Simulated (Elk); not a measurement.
# Where the states of PdRh lie

```
CELL_PARAMETERS angstrom
1.37921 0.79629 4.49525
-1.37921 0.79629 4.49525
0.00000 -1.59258 4.49525
ATOMIC_POSITIONS crystal
Pd 0.00000 0.00000 0.00000
Rh 0.50000 0.50000 0.50000
```

Conventional cell: a = 2.758 Å, b = 2.758 Å, c = 13.486 Å, α = 90.00°, β = 90.00°, γ = 120.00°. Pd (atom 1) is surrounded by 6 Rh at 2.75 Å and 6 Pd at 2.76 Å. Around Rh (atom 2) lie 6 Pd at 2.75 Å and 6 Rh at 2.76 Å.

Structure from Materials Project entry mp-1219925 (possibly hypothetical), not relaxed further.

Spin polarisation is left out, and whether a magnetic state lies lower isn't shown here.

All numbers below come from Elk 11.2.3 with local patches, DFT, PBE, all-electron APW+lo, Dirac cores, scalar-relativistic bands.

Sampling and basis: a Γ-centred 14×14×14 k mesh, Fermi–Dirac smearing of 0.0544 eV, R·Kmax = 8 on the mean sphere radius, lmax = 10, no spin polarisation; no run of a second program bears this one out, and levels, gaps and moments can depend on Elk's basis and start.

States per eV and cell, averaged over 0.6 eV, from -5.5 to 3.5 eV, with energies (bin centres) from the Fermi level; empty bins are left out. The partial columns, the largest 5 alone, are parts inside the muffin-tin spheres by angular momentum, or the part between the spheres (interstitial), summed over atoms of an element.

| E (eV) | total | Pd d | Rh d | interstitial | Pd p | Rh p |
| --- | --- | --- | --- | --- | --- | --- |
| -5.3 | 1.83 | 0.58 | 0.41 | 0.53 | 0.02 | 0.02 |
| -4.8 | 4.14 | 1.63 | 1.12 | 0.97 | 0.05 | 0.05 |
| -4.2 | 3.07 | 1.33 | 0.92 | 0.62 | 0.05 | 0.05 |
| -3.6 | 3.02 | 1.34 | 0.99 | 0.53 | 0.06 | 0.05 |
| -3.0 | 3.88 | 1.85 | 1.24 | 0.58 | 0.07 | 0.06 |
| -2.4 | 4.31 | 1.95 | 1.56 | 0.58 | 0.07 | 0.07 |
| -1.9 | 3.15 | 1.41 | 1.20 | 0.38 | 0.06 | 0.05 |
| -1.3 | 3.28 | 1.33 | 1.49 | 0.32 | 0.05 | 0.04 |
| -0.7 | 3.17 | 1.26 | 1.58 | 0.23 | 0.03 | 0.03 |
| -0.1 | 3.57 | 1.41 | 1.90 | 0.17 | 0.02 | 0.02 |
| 0.5 | 2.28 | 0.67 | 1.41 | 0.12 | 0.02 | 0.02 |
| 1.0 | 0.56 | 0.11 | 0.28 | 0.09 | 0.02 | 0.02 |
| 1.6 | 0.53 | 0.10 | 0.21 | 0.11 | 0.04 | 0.03 |
| 2.2 | 0.54 | 0.10 | 0.17 | 0.13 | 0.04 | 0.04 |
| 2.8 | 0.55 | 0.10 | 0.15 | 0.15 | 0.05 | 0.05 |
| 3.3 | 0.52 | 0.09 | 0.12 | 0.15 | 0.06 | 0.05 |

**Question.** Which of the resolved shells contributes most within 0.3 eV of the Fermi level?

**Answer.** Rh d, with 57 % of all states there; Pd d follows with 36 %.

**Question.** Where is the centre of the filled Pd d states between -15 eV and the top of the filled states?

**Answer.** -2.71 eV from the Fermi level.

Cost: the Elk run behind this (2 atoms in its input) took 4.2 min of wall time on one thread (processor not recorded).
